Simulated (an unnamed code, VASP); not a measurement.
This is a calculation of GaHO2 for the unnamed code.

The input input.yaml:

```yaml
crystal:
  lattice:
    - [2.9842871062, 0.0, 0.0]
    - [0.0, 4.36225546, 0.0]
    - [0.0, 0.0, 4.9325211868]
  atoms:
    - { symbol: Ga, position: [0.0, 0.77524548, 0.00125106] }
    - { symbol: Ga, position: [0.5, 0.22475452, 0.50125106] }
    - { symbol: O, position: [0.5, 0.00880001, 0.85025605] }
    - { symbol: O, position: [0.0, 0.99119999, 0.35025605] }
    - { symbol: O, position: [0.5, 0.49504401, 0.14304534] }
    - { symbol: O, position: [0.0, 0.50495599, 0.64304534] }
    - { symbol: H, position: [0.0, 0.69493496, 0.51874755] }
    - { symbol: H, position: [0.5, 0.30506504, 0.01874755] }
hamiltonian:
  xc: pbe
  pseudopotentials: { kind: paw }
kpoints:
  mp_grid: { grid: [9, 6, 6] }
scf:
  occupations: { method: fermi_dirac, width: 0.05 }
output:
  forces: true
  stress: true
  eigenvalues: true
```

Potentials or basis: unnamed-code PAW.

The run is started by

```bash
$ dft run input.yaml --threads 4 --pin off --max-ram 10240MiB --backend cpu --events-out ev --progress --plain --runs-dir out
```

Question: Translate it to VASP 6.6.1. Potentials there: VASP PAW PBE potentials, release 64 (Ga_d, O, H).

Answer: As run (the cutoff follows the program's own potentials):

The input INCAR:

```
PREC = Accurate
ENCUT = 520
EDIFF = 1E-7
ISMEAR = -1
SIGMA = 0.05
LREAL = False
LASPH = True
NELM = 80
ALGO = Normal
ISIF = 2
LWAVE = False
LCHARG = False
GGA = PE
NBANDS = 36
```

File KPOINTS:

```
regular mesh
0
Gamma
  9 6 6
```

POSCAR

```
GaHO2
1.0
    2.9842871062      0.0000000000      0.0000000000
    0.0000000000      4.3622554600      0.0000000000
    0.0000000000      0.0000000000      4.9325211868
Ga O H
2 4 2
Direct
    0.0000000000      0.7752454800      0.0012510600
    0.5000000000      0.2247545200      0.5012510600
    0.5000000000      0.0088000100      0.8502560500
    0.0000000000      0.9911999900      0.3502560500
    0.5000000000      0.4950440100      0.1430453400
    0.0000000000      0.5049559900      0.6430453400
    0.0000000000      0.6949349600      0.5187475500
    0.5000000000      0.3050650400      0.0187475500
```

Potentials or basis: VASP PAW PBE potentials, release 64 (Ga_d, O, H).

Run with:

```console
$ cat potpaw_PBE.64/Ga_d/POTCAR potpaw_PBE.64/O/POTCAR potpaw_PBE.64/H/POTCAR > POTCAR
$ mpirun -np 1 vasp_std > vasp.out
```

Both were run:

|  | VASP | unnamed code | unnamed code less VASP |
| --- | --- | --- | --- |
| gap on the k mesh at the Fermi level (eV) | 3.19 | 3.20 | +0.007 |
| least direct gap on the mesh (eV) | 3.19 | 3.20 | +0.007 |
| pressure (GPa) | 4.3 | 3.6 | -0.71 |
| largest component of the traceless stress (GPa) | 0.56 | 0.55 | -0.014 |
| rms of the force components (eV/Å) | 0.049 | 0.029 | -0.0195 |

Atom by atom the forces differ by 0.033 eV/Å (rms over components). With one functional, cell and mesh, what is left measures potentials, basis and numerics.

Caveats: odd divisions of the mesh miss points on the zone boundary, where band edges often lie, so the gap on the mesh can be too wide (unnamed code); the pressure holds a Pulay correction of +0.9 GPa for the finite cutoff (unnamed code).

Run times:

- unnamed code: 2.9 s of wall time on 4 threads of an Arm Neoverse V2, started by `dft run input.yaml --threads 4 --pin off --max-ram 10240MiB --backend cpu --events-out ev --progress --plain --runs-dir out`.

Each time is that of a single run on a shared host, so it is rough. A run may also have computed things that aren't shown. The unnamed code was a development build.
